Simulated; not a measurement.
A series in volume scale on YPt₃

Results calculated with an electronic-structure code, not measured. Free energy against uniform scaling of the volume at fixed shape and fractions; periodic cell, basis, potentials, k mesh and filling as listed.

The cell before it is scaled or strained (space group Pm-3m, No. 221):
```
cell vectors (Å)
   4.0690     0.0000     0.0000
   0.0000     4.0690     0.0000
   0.0000     0.0000     4.0690
atoms (fractions of the cell vectors)
Y   0.00000  0.00000  0.00000
Pt  0.00000  0.50000  0.50000
Pt  0.50000  0.00000  0.50000
Pt  0.50000  0.50000  0.00000
```

Settings of every row: functional revPBE; dispersion D3(BJ); potentials PAW; wave cutoff 500 eV; density cutoff 2000 eV; k mesh 6x6x6; k shift 0x0x0; occupations methfessel paxton; smearing width 0.3 eV; spin none; SCF threshold exponent -6.

Limits: coarse k mesh, up to 40 meV an atom off; wide smearing; no spin-orbit coupling, which can matter with elements this heavy.

| row | volume scale | V (Å³/atom) | energy above lowest point (meV/atom) |
| --- | --- | --- | --- |
| 1 | 0.88 | 14.821 | ? |
| 2 | 0.92 | 15.495 | 49.6 |
| 3 | 0.96 | 16.169 | 4.8 |
| 4 | 1 | 16.842 | 0 |
| 5 | 1.04 | 17.516 | 26.3 |
| 6 | 1.08 | 18.19 | 76.8 |
| 7 | 1.12 | 18.863 | 146 |

Question: what energy above lowest point should row 1 give?

Worked fit of energy above lowest point. Take u = (V_r/V)^(2/3) − 1 with V_r = 17.179 Å³ an atom, which is twice the finite (Eulerian) strain; such expansions in the strain, on which the Birch-Murnaghan equation of state is built, carry the rest volume and the bulk modulus. The shown rows have u = 0.0712, 0.04122, 0.0133, -0.01287, -0.03741, -0.06044. Least squares give energy above lowest point = 9.72 − 1016.15 × u + 21248 × u² + 12501 × u³ meV/atom; a parabola predicts inner rows, each left out in turn, worse (root mean square 1.2 against 0.026 meV/atom). All shown rows lie on it to the printed digit. Its lowest point lies at u = 0.0234, or V = 16.59 Å³ an atom, and the curvature there gives the bulk modulus at fixed shape and fractions, B = (4/9)(1 + u)² E″(u)/V = 199 GPa. The withheld row has u = 0.10344, so the fit gives 9.72 − 1016.15 × (0.10344) + 21248 × (0.10344)² + 12501 × (0.10344)³ = 145.8 meV/atom.

The calculation gave 145.4 meV/atom. The fit lies 0.4 meV/atom (0.27 % of the column's range) above it; its largest miss of a shown row is 0.0 meV/atom. This row lies beyond the range of the fit.

Cost: 7 timed runs behind this (inputs of 4 atoms) took 1.7 to 2.1 s of wall time each (median 1.9 s), on one thread of Intel Xeon Platinum 8375C (Ice Lake). The hosts were shared, so the times are rough. The program was a development build.
